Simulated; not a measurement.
Wanted: the native input for a run.

| Quantity | Value |
| --- | --- |
| Task | relaxation of cell and atoms |
| Functional | BLYP |
| Potentials or basis | built-in PAW |
| Cutoff | 420 eV (not typed: the program's choice for these potentials) |
| k mesh | 9 × 9 × 8 |
| Occupations | fermi-dirac, width 0.05 eV |
| Spin | collinear spin, ferromagnetic start |
| Starting moments | [0.0, 4.0] μB |

MnPd:

```
Pd Mn
1.0
     2.87700    0.00000    0.00000
     0.00000    2.87700    0.00000
     0.00000    0.00000    3.58500
Pd Mn
1 1
Direct
  0.50000 0.50000 0.50000
  0.00000 0.00000 0.00000
```

One way to write it, as run:

input.yaml

```yaml
crystal:
  lattice:
    - [2.877, 0.0, 0.0]
    - [0.0, 2.877, 0.0]
    - [0.0, 0.0, 3.585]
  atoms:
    - { symbol: Pd, position: [0.5, 0.5, 0.5] }
    - { symbol: Mn, position: [0.0, 0.0, 0.0], spin: 4.0 }
hamiltonian:
  xc: blyp
  pseudopotentials: { kind: paw }
magnetization:
  spin_polarized: true
kpoints:
  mp_grid: { grid: [9, 9, 8] }
scf:
  occupations: { method: fermi_dirac, width: 0.05 }
output:
  forces: true
  stress: true
relax:
  f_tol: 0.01
  max_steps: 40
  cell: { stress_tol: 0.05 }
```

Potentials or basis: built-in PAW.

Launch:

```console
$ dft run input.yaml --threads 2 --pin off --max-ram 5632MiB --backend cpu --events-out ev --progress --plain --runs-dir out
```

Results of the run:

```
Relaxed volume                         : 15.99 Å³/atom
Relaxed cell                           : a = 3.045 Å, b = 3.045 Å, c = 3.451 Å, α = 90.00°, β = 90.00°, γ = 90.00°
Space group after relaxing (to 0.05 Å) : P4/mmm (No. 123)
Energy gained by relaxing              : 48.8 meV/atom
Ionic steps                            : 8
Pressure after relaxing                : 0.0 GPa
Net moment                             : 4.44 μB per cell
Absolute moment                        : 4.52 μB per cell
Site moments                           : Pd +0.36; Mn +3.98 μB
```

Caveat: the plane-wave basis is chosen anew once the cell has moved, so the energies of steps on either side of that aren't comparable; the PAW data sets come from PBE, with cores solved anew for the run's functional, which leaves a small shift of forces and pressure.

Run time: 13 s on 2 threads of Intel(R) Xeon(R) 6975P-C (Granite Rapids) (shared host), peak memory 0.46 GiB.
